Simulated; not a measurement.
# Bi₂MoO₆: Electric field gradients

The cell is a computed structure from the Materials Project (it need not be an observed phase), taken as it stands.

```xyz
18
Lattice="2.7233 -8.4497 0.0000 2.7233 8.4497 0.0000 0.0000 0.0000 5.4640" Properties=species:S:1:pos:R:3 pbc="T T T"
Bi    2.7233    5.5196    2.8667
Bi    2.7233   -5.5196    2.5973
Bi    2.7233    2.9300    0.1347
Bi    2.7233   -2.9300    5.3293
Mo    0.0000    0.0000    0.0000
Mo    2.7233    0.0000    2.7320
O     2.7233   -6.5955    0.4419
O     2.7233   -1.8542    3.1739
O     4.0850   -4.2056    1.3660
O     4.0850   -0.3421    1.3660
O     1.3617    4.2056    4.0980
O     4.0850    0.3421    4.0980
O     2.7233    1.8542    2.2901
O     1.3617    0.3421    4.0980
O     1.3617   -0.3421    1.3660
O     2.7233    6.5955    5.0221
O     4.0850    4.2056    4.0980
O     1.3617   -4.2056    1.3660
```

Sites (sets of like atoms) are named by element and the number of their first atom in this list.

All values are calculated (DFT, PBE, plane waves and PAW, scalar-relativistic, 420 eV cutoff, Γ-centred 5×5×5 k-points, Fermi–Dirac smearing 0.02 eV), not measured.

Conventions: |V_zz| ≥ |V_yy| ≥ |V_xx|, η = (V_xx − V_yy)/V_zz, C_Q = eQV_zz/h.

209Bi: I = 9/2, Q = -516.0 mb; ⁹⁵Mo: I = 5/2, Q = -22.00 mb; O-17: I = 5/2, Q = -25.58 mb. Nuclear quadrupole moments: year-2017 set (Pyykkö).

```csv
site,atoms (order as listed),first shell,V_zz (10²¹ V/m²),η,C_Q (MHz)
Bi,"1, 2, 3, 4",5 O at 2.26–2.41 Å,-24.1,0.37,300
Mo,"5, 6",6 O at 1.91–1.96 Å,-13.27,0.17,7.06
O7,"7, 8, 13, 16","1 Mo at 1.91 Å, 1 Bi at 2.41 Å, angle 130°; also 2 Bi at 2.94 Å",-2.65,0.24,1.64
O9,"9, 11, 17, 18",4 Bi at 2.26–2.39 Å,-2.54,0.39,1.57
O10,"10, 12, 14, 15","2 Mo at 1.96 Å, angle 160°; also 2 Bi at 3.29 Å",-3.37,0.99,2.08
```

The largest force is 0.6 eV/Å, so the atoms aren't at the calculated equilibrium and relaxing them would move these values. Spin–orbit coupling is left out, which by the program's warning shifts gradients at and beside heavy atoms such as Bi by some per cent, and by up to a factor of two. With a gap of 0.3 eV on this mesh, the gradients can still move by some per cent as the k-mesh gets denser. Where η is near 1 the sign of V_zz means little.

The run took 71 s of wall time (70 s of CPU time) and 0.88 GiB at its peak, on 1 thread of Arm Neoverse V1 (aarch64; 8 cores open to the job, memory cap 2.5 GiB, no GPU), a shared host with a load of 0.3 a core.
